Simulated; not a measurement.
CrI2

Method: PBE, scalar-relativistic; collinear spin; PAW, 420 eV, 8×8×2 k-mesh, Gaussian smearing of 0.05 eV; PAW files: the program's generated set soft_2.

```cif
data_structure
_symmetry_space_group_name_H-M 'P 1'
_symmetry_Int_Tables_number 1
_cell_length_a 4.0787
_cell_length_b 4.0787
_cell_length_c 14.8304
_cell_angle_alpha 90.000
_cell_angle_beta 90.000
_cell_angle_gamma 118.460
_cell_volume 216.90
loop_
_atom_site_label
_atom_site_type_symbol
_atom_site_fract_x
_atom_site_fract_y
_atom_site_fract_z
_atom_site_occupancy
Cr1 Cr 0.33605 0.66395 0.87960 1
Cr2 Cr 0.66395 0.33605 0.37960 1
I1 I 0.66107 0.33893 0.77087 1
I2 I 0.33893 0.66107 0.27087 1
I3 I 0.98890 0.01110 0.48853 1
I4 I 0.01110 0.98890 0.98853 1
```

The chain of runs began from a cell as deposited in COD, expanded in volume. The relaxation kept the space group but changed the cell's proportions, one axis by 10 % at equal volume, so the results may not describe the measured structure. The database's entry of this formula in the relaxed cell's space group, Cmc2_1, has axes of 3.915 × 7.560 × 13.553 Å and 33.43 Å³/atom (1973), the relaxed one 4.173 × 7.009 × 14.830 Å and 36.15.

Magnetic state: ferromagnetic, site spin moments Cr 3.67 μB.

The geometry was relaxed with PBE and stays fixed; the gap of the first row includes a band path, the others are on their meshes. A negative pressure means that the level wants a smaller cell.

```tsv
level	k-mesh	gap (eV)	P (GPa)	largest spin moment (μB)
PBE	8×8×2	metal	0.0	3.67
```

(1) And under PBEsol (8×8×2): gap, the largest spin moment, pressure?

(2) Give the gap, the largest spin moment and the pressure for LDA (8×8×2).

Answers:

(1) Gap zero (metallic), pressure -1.9 GPa, largest spin moment 3.66 μB.

(2) Gap zero (metallic), pressure -3.4 GPa, largest spin moment 3.63 μB.

**Why the levels differ.**

The pressures rise from LDA over PBEsol to PBE. The gradient terms favour an uneven density and so weaken the binding; PBEsol's are smaller than PBE's, and LDA has none.

No row holds spin–orbit coupling, which matters for elements this heavy.

The run wasn't fully tested for a lower electronic state. The structure is built of weakly bound layers, and this functional has no dispersion term, so their spacing and all that hangs on it (volume, the soft elastic constants, low modes, dielectric constants) are poorly given. Compounds of this kind are often insulators, Mott or charge-transfer ones with an open 3d shell, so the metal found may come from the functional, which lacks a U or exact exchange, or from the structure.

Pressures are a third of the stress tensor's trace.

The local moment, 3.67 μB in PBE and 3.63 μB in LDA, fits high-spin Cr(II), d⁴, with three electrons in t2g-like orbitals and one in the eg-like pair. That single eg electron makes the ion strongly Jahn–Teller active, and CrI2 is known for octahedra elongated along one I–Cr–I axis. The relaxed coordinates show the opposite: one axis is modestly compressed, and the in-plane axes, 4.173 and 7.009 Å, lie much closer to the proportions of an undistorted triangular net than the database's 3.915 and 7.560 Å.

The eg-like levels are then probably split too little to separate the filled from the empty band, which would account for the metal. The reversed distortion may be a separate local minimum reached from the expanded starting cell, or may reflect weak orbital polarisation in the semilocal functional. The near-constant moment therefore supports the spin state of chromium, but not the orbital order. With only ferromagnetic alignment computed, the magnetic ground state also remains open.

Run times: 3 of the runs behind this (inputs of 6 atoms) took 26 s to 2.8 min of wall time each, on 4 threads of Arm Neoverse V2. Of these: PBEsol single point, 26 s; LDA single point, 31 s. Launch command: `dft run input.yaml --threads 4 --pin off --max-ram 7168MiB --backend cpu --events-out ev --progress --plain --runs-dir out`. The times give a sense of scale, and aren't a controlled comparison. The hosts were shared, so the times are rough. The program was a development build.
